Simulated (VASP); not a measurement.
Crystal: ScAs.

```
Sc As
1.0
     0.00000    2.74199    2.74199
     2.74199    0.00000    2.74199
     2.74199    2.74199    0.00000
Sc As
1 1
Direct
  0.00000 0.00000 0.00000
  0.50000 0.50000 0.50000
```

```yaml
Program: VASP 6.6.1
Task: relaxation of cell and atoms
Functional: PBE
Dispersion: D3(BJ)
Potentials_or_basis: VASP PAW PBE potentials, release 64 (Sc_sv, As)
Cutoff: 600 eV
k_mesh: 14 × 14 × 14
Occupations: gaussian, width 0.1 eV
Spin: no spin polarisation
```

At the start: pressure -3.3 GPa; volume 20.62 Å³/atom.

Task: Where does the relaxation end?

Result: Over 3 steps the energy falls by 8.2 meV/atom and the volume is 19.84 Å³/atom (-3.8 %); space group Fm-3m (No. 225, to 0.05 Å).

The path:
```csv
step,energy change (eV),largest force (eV/Å),pressure (GPa),volume (Å³)
1,0.0000,0.0000,-3.27,41.23
2,-0.0102,0.0000,2.24,38.77
3,-0.0165,0.0000,0.01,39.68
```

Final structure:
```
Sc As
1.0
     0.00000    2.70711    2.70711
     2.70711    0.00000    2.70711
     2.70711    2.70711    0.00000
Sc As
1 1
Direct
  0.00000 0.00000 0.00000
  0.50000 0.50000 0.50000
```

Caveat: pairwise dispersion overbinds metals, which lowers pressure and volume.

Cost: the PBE+D3(BJ) cell relaxation behind this (2 atoms in its input) took 82 s of wall time on one MPI rank of AMD EPYC 9R14 (Zen 4). Command: `mpirun -np 1 vasp_std > vasp.out`. The host was shared, so the time is rough.
